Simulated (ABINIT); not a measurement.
A calculation with ABINIT 10.8.3 (patched build) of NbTe (ASE script, structure typed inline):

Contents of run.py:

```python
import json, os
import numpy as np
from ase.units import GPa
from ase.calculators.abinit import Abinit, AbinitProfile
from ase import Atoms

atoms = Atoms(['Nb', 'Te'],
              cell=[[3.70297439, 0.0, 0.0], [-1.85148719, 3.20686989, 0.0], [0.0, 0.0, 3.694211]],
              scaled_positions=[[0.0642918, 0.06835427, 0.5121499], [0.60237487, 0.26497906, 0.9878501]],
              pbc=True)

profile = AbinitProfile(command='abinit', pp_paths=[os.path.abspath('pseudos')])
params = dict(
    pps='pawxml', xc='PBE',
    chksymtnons=0,
    tolsym=1e-06,
    ecut=435.3822,
    pawecutdg=870.7644,
    pawxcdev=0,
    kptopt=1,
    ngkpt=[8, 8, 7],
    nshiftk=1,
    shiftk=[0.0, 0.0, 0.0],
    ixc=11,
    nband=14,
    occopt=3,
    tsmear=0.05,
    nstep=100,
    tolvrs=1e-09,
    prtwf=0,
    prtden=0,
)

atoms.calc = Abinit(profile=profile, directory='run', **params)
energy = atoms.get_potential_energy()
forces = atoms.get_forces()
stress = atoms.get_stress()
print(f'energy {energy:.6f} eV')
print('forces (eV/A)')
print(np.round(forces, 5))
print('stress (GPa, Voigt, tension positive)', np.round(stress / GPa, 4))
json.dump(dict(energy=energy, forces=forces.tolist(), stress=stress.tolist(), cell=atoms.cell.tolist(), frac=atoms.get_scaled_positions(wrap=False).tolist()), open('results.json', 'w'))
```

Potentials or basis: JTH PAW PBE v2.0.

Run with:

```bash
$ python run.py
```

The cell comes from a database or a generator and needn't be the stable form of this composition.

**Question.** Write the same calculation in another form: native input, structure typed inline.

**Answer.** As run:

File run.abi:

```
pp_dirpath "./"
pseudos "Nb.GGA_PBE-JTH.xml, Te.GGA_PBE-JTH.xml"

acell 3.70297439 3.7029743864 3.694211 Angstrom
rprim
     1.0000000000     0.0000000000     0.0000000000
    -0.4999999991     0.8660254043     0.0000000000
     0.0000000000     0.0000000000     1.0000000000
ntypat 2
znucl 41 52
natom 2
typat 1 2
xred
     0.0642918000     0.0683542700     0.5121499000
     0.6023748700     0.2649790600     0.9878501000
chkprim 0
chksymtnons 0
tolsym 1.0e-6

ecut 16.0
pawecutdg 32.0
pawxcdev 0

kptopt 1
ngkpt 8 8 7
nshiftk 1
shiftk 0.0 0.0 0.0

ixc 11

nband 14
occopt 3
tsmear 0.05 eV

nstep 100
tolvrs 1.0e-9

iomode 3
prtwf 0
prteig 0
prtebands 0
enunit 1
prtden 1
prtvha 1
prtvclmb 1
prtpot 1
```

Potentials or basis: JTH PAW PBE v2.0.

Launch:

```sh
$ abinit run.abi > log 2>&1
```

Both were run:

|  | ASE script, structure typed inline | native input, structure typed inline |
| --- | --- | --- |
| Pressure | 11.0 GPa | 11.0 GPa |
| Largest force | 4.480 eV/Å | 4.480 eV/Å |
| Band gap on the k mesh | none (metal or under the smearing width) | none (metal or under the smearing width) |
| Valence electrons inside the program's atomic spheres | Nb 10.23; Te 3.28 | Nb 10.23; Te 3.28 |

Keys that steer only the numerical path or the files written may differ.

Caveat: forces of over 1 eV/Å show positions far from the minimum, so gaps and moduli don't describe the material at rest.

Timing: of two timed runs behind this (PBE single point; inputs of 2 atoms), the shorter took 80 s of wall time and the longer 81 s, on one thread of Arm Neoverse V1. The hosts were shared with other jobs, which can slow a run.
